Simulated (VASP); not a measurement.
# CaS: parallel tempering

CaS, Fm-3m (no. 225), 8 atoms in the cell. PBE, parallel tempering; PAW potentials Ca_pv, S (PBE set).

Ensemble: parallel tempering; Temperatures (K): 800, 880, 968, 1065; Steps between swap attempts: 5.

## Input

01/INCAR:
```
GGA = PE
PREC = Normal
ENCUT = 260
EDIFF = 1e-05
NELMIN = 4
NELM = 60
ALGO = Normal
LREAL = Auto
LASPH = .TRUE.
ISMEAR = 0
SIGMA = 0.05
ISYM = 0
LWAVE = .FALSE.
LCHARG = .FALSE.
IBRION = 0
NSW = 275
POTIM = 2.0
ISIF = 2
RANDOM_SEED = 227152 0 0
MDALGO = 1
ANDERSEN_PROB = 0.1
IMAGES = 4
LTEMPER = .TRUE.
NTEMPER = 5
TEBEG = 800
TEEND = 800
```

02/INCAR:
```
GGA = PE
PREC = Normal
ENCUT = 260
EDIFF = 1e-05
NELMIN = 4
NELM = 60
ALGO = Normal
LREAL = Auto
LASPH = .TRUE.
ISMEAR = 0
SIGMA = 0.05
ISYM = 0
LWAVE = .FALSE.
LCHARG = .FALSE.
IBRION = 0
NSW = 275
POTIM = 2.0
ISIF = 2
RANDOM_SEED = 227153 0 0
MDALGO = 1
ANDERSEN_PROB = 0.1
IMAGES = 4
LTEMPER = .TRUE.
NTEMPER = 5
TEBEG = 880
TEEND = 880
```

03/INCAR:
```
GGA = PE
PREC = Normal
ENCUT = 260
EDIFF = 1e-05
NELMIN = 4
NELM = 60
ALGO = Normal
LREAL = Auto
LASPH = .TRUE.
ISMEAR = 0
SIGMA = 0.05
ISYM = 0
LWAVE = .FALSE.
LCHARG = .FALSE.
IBRION = 0
NSW = 275
POTIM = 2.0
ISIF = 2
RANDOM_SEED = 227154 0 0
MDALGO = 1
ANDERSEN_PROB = 0.1
IMAGES = 4
LTEMPER = .TRUE.
NTEMPER = 5
TEBEG = 968
TEEND = 968
```

04/INCAR:
```
GGA = PE
PREC = Normal
ENCUT = 260
EDIFF = 1e-05
NELMIN = 4
NELM = 60
ALGO = Normal
LREAL = Auto
LASPH = .TRUE.
ISMEAR = 0
SIGMA = 0.05
ISYM = 0
LWAVE = .FALSE.
LCHARG = .FALSE.
IBRION = 0
NSW = 275
POTIM = 2.0
ISIF = 2
RANDOM_SEED = 227155 0 0
MDALGO = 1
ANDERSEN_PROB = 0.1
IMAGES = 4
LTEMPER = .TRUE.
NTEMPER = 5
TEBEG = 1065
TEEND = 1065
```

INCAR:
```
  ALGO = Normal
  ANDERSEN_PROB = 0.1
  EDIFF = 1E-5
  ENCUT = 260
  GGA = PE
  IBRION = 0
  IMAGES = 4
  ISIF = 2
  ISMEAR = 0
  ISYM = 0
  LASPH = T
  LCHARG = F
  LREAL = Auto
  LTEMPER = T
  LWAVE = F
  MDALGO = 1
  NELM = 60
  NELMIN = 4
  NSW = 275
  NTEMPER = 5
  POTIM = 2.0
  PREC = Normal
  RANDOM_SEED = 227152 0 0
  SIGMA = 0.05
  TEBEG = 800
  TEEND = 800
```

KPOINTS:
```
k-points
0
Monkhorst-Pack
  2 2 2
```

01/POSCAR:
```
CaS
1.0
    5.6860000000      0.0000000000      0.0000000000
    0.0000000000      5.6860000000      0.0000000000
    0.0000000000      0.0000000000      5.6860000000
Ca S
4 4
Direct
    0.0000000000      0.0000000000      0.0000000000
    0.0000000000      0.5000000000      0.5000000000
    0.5000000000      0.0000000000      0.5000000000
    0.5000000000      0.5000000000      0.0000000000
    0.5000000000      0.0000000000      0.0000000000
    0.5000000000      0.5000000000      0.5000000000
    0.0000000000      0.0000000000      0.5000000000
    0.0000000000      0.5000000000      0.0000000000
```

02/POSCAR:
```
CaS
1.0
    5.6860000000      0.0000000000      0.0000000000
    0.0000000000      5.6860000000      0.0000000000
    0.0000000000      0.0000000000      5.6860000000
Ca S
4 4
Direct
    0.0000000000      0.0000000000      0.0000000000
    0.0000000000      0.5000000000      0.5000000000
    0.5000000000      0.0000000000      0.5000000000
    0.5000000000      0.5000000000      0.0000000000
    0.5000000000      0.0000000000      0.0000000000
    0.5000000000      0.5000000000      0.5000000000
    0.0000000000      0.0000000000      0.5000000000
    0.0000000000      0.5000000000      0.0000000000
```

03/POSCAR:
```
CaS
1.0
    5.6860000000      0.0000000000      0.0000000000
    0.0000000000      5.6860000000      0.0000000000
    0.0000000000      0.0000000000      5.6860000000
Ca S
4 4
Direct
    0.0000000000      0.0000000000      0.0000000000
    0.0000000000      0.5000000000      0.5000000000
    0.5000000000      0.0000000000      0.5000000000
    0.5000000000      0.5000000000      0.0000000000
    0.5000000000      0.0000000000      0.0000000000
    0.5000000000      0.5000000000      0.5000000000
    0.0000000000      0.0000000000      0.5000000000
    0.0000000000      0.5000000000      0.0000000000
```

04/POSCAR:
```
CaS
1.0
    5.6860000000      0.0000000000      0.0000000000
    0.0000000000      5.6860000000      0.0000000000
    0.0000000000      0.0000000000      5.6860000000
Ca S
4 4
Direct
    0.0000000000      0.0000000000      0.0000000000
    0.0000000000      0.5000000000      0.5000000000
    0.5000000000      0.0000000000      0.5000000000
    0.5000000000      0.5000000000      0.0000000000
    0.5000000000      0.0000000000      0.0000000000
    0.5000000000      0.5000000000      0.5000000000
    0.0000000000      0.0000000000      0.5000000000
    0.0000000000      0.5000000000      0.0000000000
```

Commands:
```
cat potpaw_PBE.64/Ca_pv/POTCAR potpaw_PBE.64/S/POTCAR > POTCAR
mpirun -np 4 vasp_std > vasp.out
```

## Result

Mean potential energy by target temperature, over all images (they swap their temperatures):

| Target temperature (K) | Mean potential energy (eV/atom) |
|---|---|
| 800 | -5.1150 |
| 880 | -5.1025 |
| 968 | -5.0895 |
| 1065 | -5.0754 |

01/OSZICAR:
```
N       E                     dE             d eps       ncg     rms          rms(c)
DAV:   1     0.548649121848E+03    0.54865E+03   -0.13657E+04   264   0.164E+03
DAV:   2     0.101892504859E+03   -0.44676E+03   -0.44180E+03   264   0.468E+02
DAV:   3    -0.298053519845E+02   -0.13170E+03   -0.13022E+03   368   0.207E+02
DAV:   4    -0.423283284395E+02   -0.12523E+02   -0.12508E+02   416   0.676E+01
DAV:   5    -0.424819236323E+02   -0.15360E+00   -0.15349E+00   424   0.904E+00    0.848E+00
DAV:   6    -0.416175590651E+02    0.86436E+00   -0.30176E+00   416   0.738E+00    0.680E+00
DAV:   7    -0.416523691829E+02   -0.34810E-01   -0.43744E-01   400   0.377E+00    0.351E+00
DAV:   8    -0.416934064381E+02   -0.41037E-01   -0.69013E-02   365   0.313E+00    0.340E-01
DAV:   9    -0.416944198124E+02   -0.10134E-02   -0.48993E-03   424   0.735E-01    0.187E-01
DAV:  10    -0.416957047696E+02   -0.12850E-02   -0.19843E-03   368   0.396E-01    0.840E-02
DAV:  11    -0.416956866313E+02    0.18138E-04   -0.68573E-04   424   0.260E-01    0.386E-02
DAV:  12    -0.416956886732E+02   -0.20420E-05   -0.33251E-05   271   0.457E-02
[... left out ...]
[... last step whole ...]
       N       E                     dE             d eps       ncg     rms          rms(c)
DAV:   1    -0.401061835722E+02    0.44128E-01   -0.63643E-01   344   0.483E+00    0.485E-01
DAV:   2    -0.401111249550E+02   -0.49414E-02   -0.54019E-02   384   0.147E+00    0.181E-01
DAV:   3    -0.401109245461E+02    0.20041E-03   -0.13785E-03   432   0.268E-01    0.156E-01
DAV:   4    -0.401108075015E+02    0.11704E-03   -0.47573E-04   312   0.104E-01    0.846E-02
DAV:   5    -0.401108150572E+02   -0.75557E-05   -0.13359E-04   360   0.622E-02    0.178E-02
DAV:   6    -0.401108144165E+02    0.64068E-06   -0.10156E-05   144   0.248E-02
    275 T=   678. E= -.39497317E+02 F= -.40110814E+02 E0= -.40110814E+02  EK= 0.61350E+00 SP= 0.00E+00 SK= 0.00E+00
```

Limits: 550 fs of 8 atoms are too short for converged averages.

VASP 6.6.1 took 1784 s on 4 cores (Intel Xeon Platinum 8259CL @ 2.50GHz (Skylake/Cascade Lake)), a shared host.
